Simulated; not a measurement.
## What moves the field gradients of WSBr4?

Cell of run 1: a COD entry, atoms as given.

Space group P2_1/c (No. 14); a = 9.6420, b = 6.0240, c = 12.7760 Å, β = 109.17°.

```
site  Wyckoff  site symmetry       x       y       z
   W       4e              1  0.7654  0.0504  0.9540
   S       4e              1  0.6099  0.2603  0.9817
 Br9       4e              1  0.6077  0.7835  0.8285
Br13       4e              1  0.9959  0.2410  0.0786
Br17       4e              1  0.8057  0.2349  0.7959
Br21       4e              1  0.7927  0.7887  0.1068
```

One atom of each set is listed.

Relaxed positions (PBE, cell held):

W (0.7633, 0.0593, 0.9558)
S (0.6110, 0.2821, 0.9828)
Br9 (0.6056, 0.7857, 0.8285)
Br13 (0.9930, 0.2446, 0.0776)
Br17 (0.8066, 0.2351, 0.7962)
Br21 (0.7912, 0.7891, 0.1068)

All runs are DFT with the program (plane waves and PAW, scalar-relativistic unless spin–orbit coupling is named, Γ-centred meshes, Fermi–Dirac smearing where given) in this cell.

Run 1: PBE, atoms as given; 420 eV, 3×5×3 k-points, smearing 0.02 eV.
Run 2: PBE, atoms relaxed; 420 eV, 3×5×3 k-points, smearing 0.02 eV.
Run 3: r2SCAN, at the relaxed atoms; 500 eV, 3×5×3 k-points, smearing 0.02 eV.

```json
{"run": "1", "W V_zz (η)": "-6.16 (0.80)", "Br13 V_zz (η)": "26.5 (0.65)", "Br17 V_zz (η)": "26.3 (0.39)", "Br21 V_zz (η)": "27.4 (0.36)"}
{"run": "2", "W V_zz (η)": "7.31 (0.64)", "Br13 V_zz (η)": "26.6 (0.47)", "Br17 V_zz (η)": "27.5 (0.33)", "Br21 V_zz (η)": "27.6 (0.28)"}
{"run": "3", "W V_zz (η)": "?", "Br13 V_zz (η)": "?", "Br17 V_zz (η)": "?", "Br21 V_zz (η)": "?"}
```

V_zz in 10²¹ V/m²; 4 of the 6 sets of like atoms are followed.

Q: Estimate the row of run 3.

A: W: 8.40 (0.64); Br13: 27.8 (0.45); Br17: 28.7 (0.30); Br21: 28.8 (0.25). It lies nearest to run 2, from whose tensors on these sites it differs by 1.50 at most (largest principal value of the difference, on W). Taken one at a time, the positions of the atoms (as given or relaxed) move the tensors on these sites by up to 3.35 (largest principal value of the change, on W), the functional (r2SCAN with its higher cutoff) by 1.50 (W). On some sites the largest principal value moves to another axis from run to run, and the sign of V_zz can flip with it.

Without spin–orbit coupling the gradients at and beside W can be off by some per cent, at some sites by more. In runs 1, 3 the atoms aren't at the calculated equilibrium (largest force 0.88, 0.54 eV/Å).

Timing: 3 timed runs behind this (inputs of 24 atoms) took 64 s to 4.3 min of wall time each, on one thread of Intel Xeon 6975P-C (Granite Rapids). Launch command: `dft run input.yaml --threads 1 --pin off --max-ram 3072MiB --backend cpu --events-out ev --progress --plain --runs-dir out`. The hosts were shared, so the times are rough. The program was a development build.
